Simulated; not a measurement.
## Varying the input for YTiGe

The reference input for the program (plane-wave DFT with PAW):

```yaml
crystal:
  lattice:
    - [4.049, 0.0, 0.0]
    - [0.0, 4.049, 0.0]
    - [0.0, 0.0, 7.63]
  atoms:
    - { symbol: "Y", position: [0.5, 0.0, 0.658] }
    - { symbol: "Y", position: [0.0, 0.5, 0.342] }
    - { symbol: Ti, position: [0.0, 0.0, 0.0] }
    - { symbol: Ti, position: [0.5, 0.5, 0.0] }
    - { symbol: Ge, position: [0.5, 0.0, 0.257] }
    - { symbol: Ge, position: [0.0, 0.5, 0.743] }
basis:
  ecutwfc: 420
kpoints:
  mp_grid: { grid: [4, 4, 2] }
hamiltonian:
  xc: pbe
scf:
  occupations: { method: gaussian, width: 0.1 }
output:
  forces: true
  stress: true
  eigenvalues: true
```

Command:

```bash
dft run input.yaml --threads 1 --pin off --max-ram 1331MiB --backend cpu --events-out ev --progress --plain --runs-dir out
```

The run converges in 7 SCF iterations on 12 irreducible k-points: pressure 0.73 GPa, largest force 0.627 eV/Å, no gap.

These settings were drawn at random to show what each does; none of the numbers is a converged property of the crystal. Each trial's input is given as a difference from the reference's; energies are extrapolated to zero smearing where there is one, and pressure is positive in compression. Charged cells sit in a uniform background, and their pressures hang on that convention.

Trial 1:

```diff
 crystal:
   atoms:
-    - { symbol: "Y", position: [0.5, 0.0, 0.658] }
-    - { symbol: "Y", position: [0.0, 0.5, 0.342] }
-    - { symbol: Ti, position: [0.0, 0.0, 0.0] }
-    - { symbol: Ti, position: [0.5, 0.5, 0.0] }
+    - { symbol: "Y", position: [0.5, 0.0, 0.658], spin: 1.0 }
+    - { symbol: "Y", position: [0.0, 0.5, 0.342], spin: -1.0 }
+    - { symbol: Ti, position: [0.0, 0.0, 0.0], spin: -1.0 }
+    - { symbol: Ti, position: [0.5, 0.5, 0.0], spin: 1.0 }
 basis:
-  ecutwfc: 420
+  ecutwfc: "20 Ha"
+  precision: f64
 kpoints:
-  mp_grid: { grid: [4, 4, 2] }
+  mp_grid: { kspacing: 0.77 }
 scf:
-  occupations: { method: gaussian, width: 0.1 }
+  occupations: { method: fixed }
+  lower_state_search: "off"
+  max_iter: 20
 output:
+  populations: true
+magnetization:
+  spin_polarized: true
```

It warns that the bands looked metallic on the way. The run stops unconverged after 20 SCF iterations:

```text
Error: did not converge after 20 iterations: dr2 = 4.51e-3 (threshold 1.00e-7), under the density mixer `msr1`, which `scf.mixing.algorithm: auto` chose by the deck's other keys (type `scf.mixing.algorithm: msr1` to keep it); at k-index 1, counted from 0 in this SCF's own list of k-points …
```

Trial 2:

```diff
 crystal:
+  symmetry: { detect: true }
 basis:
-  ecutwfc: 420
+  precision: f64
 kpoints:
-  mp_grid: { grid: [4, 4, 2] }
+  mp_grid: { grid: [1, 1, 1] }
 hamiltonian:
+  dispersion: d3bjatm
+relax:
+  adjacent_minimum: "off"
+  f_tol: 0.008
+  max_steps: 5
+  cell: { fix: [volume] }
```

The run stops unconverged after 55 SCF iterations:

```text
Error: variable-cell relaxation did not converge after 5 steps: max|allowed force component| = 3.56e-1 eV/Å (threshold 8.0e-3), largest principal stress residual = 7.00e0 GPa on the free part of the cell (threshold 5.0e-2). Raise `relax.max_steps` over both its present limit and 5 …
```

Next try, with these keys changed back:

```diff
-relax:
-  adjacent_minimum: "off"
-  f_tol: 0.008
-  max_steps: 5
-  cell: { fix: [volume] }
```

The run converges in 12 SCF iterations on 1 irreducible k-point: pressure -3.59 GPa, largest force 3.621 eV/Å, no gap.

Trial 3:

```diff
 basis:
+  ecutrho_ratio: 5
 kpoints:
-  mp_grid: { grid: [4, 4, 2] }
+  mp_grid: { grid: [1, 1, 1], shift: [0.5, 0.5, 0.5] }
 hamiltonian:
-  xc: pbe
+  xc: rpbe
+  dispersion: d4
 scf:
-  occupations: { method: gaussian, width: 0.1 }
+  occupations: { method: cold, width: "0.01 Ry" }
+  convergence: { dr2_threshold: "1e-10 eV" }
```

The run converges in 15 SCF iterations on 1 irreducible k-point: pressure 7.86 GPa, largest force 2.674 eV/Å, no gap. Forces of RPBE on these PAW sets can be off by 10 %.

Trial 4:

```diff
-basis:
-  ecutwfc: 420
+basis: {}
 kpoints:
-  mp_grid: { grid: [4, 4, 2] }
+  mp_grid: { grid: [2, 1, 3] }
 hamiltonian:
+  pseudopotentials: { kind: nc }
 scf:
-  occupations: { method: gaussian, width: 0.1 }
+  occupations: { method: fermi_dirac, width: "1000 K" }
 output:
+  dos: { method: smearing }
```

The run converges in 10 SCF iterations on 4 irreducible k-points: at 1155 eV, the cutoff that these potentials take when none is typed, pressure -0.95 GPa, largest force 1.591 eV/Å, no gap. It warns that the mesh lowers the symmetry.

Trial 5:

```diff
 kpoints:
-  mp_grid: { grid: [4, 4, 2] }
+  mp_grid: { grid: [1, 1, 1] }
 hamiltonian:
-  xc: pbe
+  xc: pbesol
+  hubbard: { sites: [{ species: Ti, l: d, u: 4.3, j: 0.54 }] }
 scf:
-  occupations: { method: gaussian, width: 0.1 }
+  occupations: { method: methfessel_paxton }
```

The run converges in 16 SCF iterations on 1 irreducible k-point: pressure -1.08 GPa, largest force 3.970 eV/Å. Under a U the state reached may not be the lowest.

Trial 6:

```diff
 scf:
-  occupations: { method: gaussian, width: 0.1 }
+  occupations: { method: methfessel_paxton, width: 0.19 }
```

The run converges in 7 SCF iterations on 12 irreducible k-points: energy 1.39 meV per atom below the reference, pressure 0.70 GPa, largest force 0.617 eV/Å, no gap.

Trial 7 (strained):

```diff
 crystal:
   lattice:
-    - [4.049, 0.0, 0.0]
-    - [0.0, 4.049, 0.0]
-    - [0.0, 0.0, 7.63]
+    - [4.0185453874, -0.060882422, 0.1979355292]
+    - [-0.060882422, 4.386654305, -0.0697958768]
+    - [0.3729928595, -0.1315244603, 7.4961590501]
+  symmetry: { detect: false }
+total_charge: -2
 basis:
-  ecutwfc: 420
+  ecutwfc: 180
 kpoints:
-  mp_grid: { grid: [4, 4, 2] }
+  mp_grid: { grid: [1, 1, 1] }
 scf:
-  occupations: { method: gaussian, width: 0.1 }
+  occupations: { method: methfessel_paxton, width: 0.1 }
+  n_extra_bands: 1
+  mixing: { algorithm: broyden }
+  initial_density: { chi_scale: 0, normalization: atom }
+  max_iter: 59
```

The run converges in 14 SCF iterations on 1 irreducible k-point: pressure -11.67 GPa (with the neutralising background of the charged cell) (unreliable at so low a cutoff), largest force 3.406 eV/Å (unreliable too). It warns that the cutoff lies under the recommended one, 420 eV for these potentials.

Trial 8:

```diff
 kpoints:
-  mp_grid: { grid: [4, 4, 2] }
+  mp_grid: { grid: [2, 2, 1], shift: [0.5, 0.5, 0.5] }
 hamiltonian:
+  dispersion: none
 scf:
+  n_extra_bands: 3
+  mixing: { algorithm: broyden, beta: 0.8, ndim: 3 }
+  max_iter: 100
```

The run converges in 9 SCF iterations on 1 irreducible k-point: pressure 0.58 GPa, largest force 0.276 eV/Å.

Trial 9:

```diff
+total_charge: 12
 scf:
+  max_iter: 62
```

The run converges in 13 SCF iterations on 12 irreducible k-points: pressure 101 GPa (with the neutralising background of the charged cell), largest force 2.773 eV/Å, no gap.

Trial 10:

```diff
 hamiltonian:
+  hubbard: { sites: [{ species: Ti, l: d, u_eff: 3.5 }], projectors: atomic }
 scf:
-  occupations: { method: gaussian, width: 0.1 }
+  occupations: { method: methfessel_paxton, width: 0.098 }
```

The run converges in 16 SCF iterations on 12 irreducible k-points: pressure 2.90 GPa, largest force 0.621 eV/Å, no gap. It warns that the count of filled bands differs between k-points.

Timing: 12 timed runs behind this (inputs of 6 atoms; 2 unconverged or failed) lasted 1.2 to 24 s of wall time each (median 3.8 s), on one thread (processor not recorded). Of these: RPBE+D4 single point, 1.7 s; PBE+D3(BJ)+ATM single point, 1.9 s; PBEsol+U single point, 3.5 s; PBE single point (6 runs), 1.2 to 8.3 s each; PBE+U single point, 10 s. The times give a sense of scale, and aren't a controlled comparison. The program was a development build.
